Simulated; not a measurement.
**CuCl: a single-point run**

The task is a single-point run on CuCl. The structure is shown as the input types it.

Program: an electronic-structure code. Level of theory: density functional or hybrid calculation with the settings of its input, plane waves (as first typed). These are calculated values, not measurements.

3 further runs of the same task are left out: 3 that didn't finish.

### 1 Starting point

The structure is hexagonal, space group P6_3mc (No. 186). The conventional cell has a = 3.764 Å, b = 3.764 Å, c = 6.267 Å, α = 90.00°, β = 90.00°, γ = 120.00°. Around Cu (site symmetry 3m) lie 4 Cl at 2.30 to 2.33 Å. Cl (site symmetry 3m) is surrounded by 4 Cu at 2.30 to 2.33 Å.

Structure file:

```cif
data_structure
_symmetry_space_group_name_H-M 'P 1'
_symmetry_Int_Tables_number 1
_cell_length_a 3.7637
_cell_length_b 3.7637
_cell_length_c 6.2672
_cell_angle_alpha 90.000
_cell_angle_beta 90.000
_cell_angle_gamma 120.000
_cell_volume 76.88
loop_
_atom_site_label
_atom_site_type_symbol
_atom_site_fract_x
_atom_site_fract_y
_atom_site_fract_z
_atom_site_occupancy
Cu1 Cu 0.33333 0.66667 0.00904 1
Cu2 Cu 0.66667 0.33333 0.50904 1
Cl1 Cl 0.33333 0.66667 0.37596 1
Cl2 Cl 0.66667 0.33333 0.87596 1
```

### 2 The run

input.yaml

```yaml
crystal:
  lattice:
    - [3.7636808745, 0.0, 0.0]
    - [-1.8818404373, 3.259443249, 0.0]
    - [0.0, 0.0, 6.2671612051]
  atoms:
    - { symbol: Cu, position: [0.3333333333, 0.6666666667, 0.0090408164] }
    - { symbol: Cu, position: [0.6666666667, 0.3333333333, 0.5090408164] }
    - { symbol: Cl, position: [0.3333333333, 0.6666666667, 0.3759591836] }
    - { symbol: Cl, position: [0.6666666667, 0.3333333333, 0.8759591836] }
kpoints:
  mp_grid: { grid: [6, 6, 4] }
hamiltonian:
  xc: pw91
scf:
  occupations: { method: fixed }
  n_extra_bands: 5
output:
  forces: true
  stress: true
  eigenvalues: true
```

On the command line:

```console
> dft run input.yaml --threads 4 --pin off --max-ram 3686MiB --backend cpu --events-out ev --progress --plain --runs-dir out
```

Q: Will this input give a usable result? If not, why, and what should change?

The run ended at the input check. The line that matters: «line 14 column 7: hamiltonian.xc: unknown variant `pw91`, expected one of `lda`, `lda-pw`, `pw92`, `pbe`, `pbesol`, `rpbe`, `revpbe`, `blyp`, ...»

The suspect setting: hamiltonian.xc is pw91. The method's name matches nothing in the program's list.

The cure: set hamiltonian.xc to pbe. Any name on the list would pass the check; a listed functional of a like name need not be the same functional.
